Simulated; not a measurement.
# BaO2: the cell at several levels of theory

The task here is to estimate one member of a computed series from the others.

The runs shown are made with an electronic-structure code. PAW datasets, plane waves, zero pressure. The values are computed, spin-unpolarised, and not measurements.

### The structure to begin with

It is tetragonal, I4/mmm (No. 139); conventional cell a = 3.838 Å, c = 6.898 Å, 16.94 Å³ an atom. Near Ba stand 10 O at 2.70–2.81 Å; near O stand 1 O at 1.49 Å.

As a file:

```cif
data_structure
_symmetry_space_group_name_H-M 'I4/mmm'
_symmetry_Int_Tables_number 139
_cell_length_a 3.8380
_cell_length_b 3.8380
_cell_length_c 6.8982
_cell_angle_alpha 90.000
_cell_angle_beta 90.000
_cell_angle_gamma 90.000
_cell_volume 101.61
loop_
_atom_site_label
_atom_site_type_symbol
_atom_site_symmetry_multiplicity
_atom_site_Wyckoff_symbol
_atom_site_fract_x
_atom_site_fract_y
_atom_site_fract_z
_atom_site_occupancy
Ba1 Ba 2 a 0.00000 0.00000 0.00000 1
O1 O 4 e 0.00000 0.00000 0.39166 1
```

The first run:

input.yaml

```yaml
crystal:
  lattice:
    - [-1.9190074115, 1.9190074115, 3.4490996334]
    - [1.9190074115, -1.9190074115, 3.4490996334]
    - [1.9190074115, 1.9190074115, -3.4490996334]
  atoms:
    - { symbol: Ba, position: [0.0, 0.0, 0.0] }
    - { symbol: O, position: [0.39166423, 0.39166423, 0.0] }
    - { symbol: O, position: [0.60833577, 0.60833577, 0.0] }
kpoints:
  mp_grid: { grid: [8, 8, 8] }
hamiltonian:
  xc: pbe
scf:
  occupations: { method: fermi_dirac, width: 0.02 }
relax:
  f_tol: 0.005
  cell: {}
output:
  write_density: true
  write_potential: true
  elf: true
  volumetric_format: npy
```

Run with:

```bash
$ dft run input.yaml --threads 2 --pin off --max-ram 2211MiB --backend cpu --events-out ev --progress --plain --runs-dir out
```

Steps of the session up to this table: Relaxation with PBE; Relaxation with r2SCAN; Relaxation with PBEsol; Relaxing with LDA; Relaxing with HSE06.

One table of the session follows, with a row left open; its other results are not shown here.

```
 level  a (Å)  c (Å)  volume (Å³/atom)
   PBE  3.835  6.924            16.975
r2SCAN  3.810  6.856            16.591
PBEsol  3.774  6.755            16.032
   LDA  3.734  6.641            15.432
 HSE06      ?      ?                 ?
```

**Question.** Estimate the row for HSE06.

**Answer.** a (Å): 3.804; c (Å): 6.863; volume (Å³/atom): 16.550. In the column «a (Å)» it lies between PBEsol (3.774) and r2SCAN (3.810).

Wall time of the runs with 3 atoms in the input: PBE relaxation, 18 s; LDA relaxation, 19 s; PBEsol relaxation, 21 s; r2SCAN relaxation, 39 s; HSE06 relaxation, 6.3 min. They ran on 2 threads of Arm Neoverse N1. The times give a sense of scale, and aren't a controlled comparison. The hosts were shared, and the program was a development build.
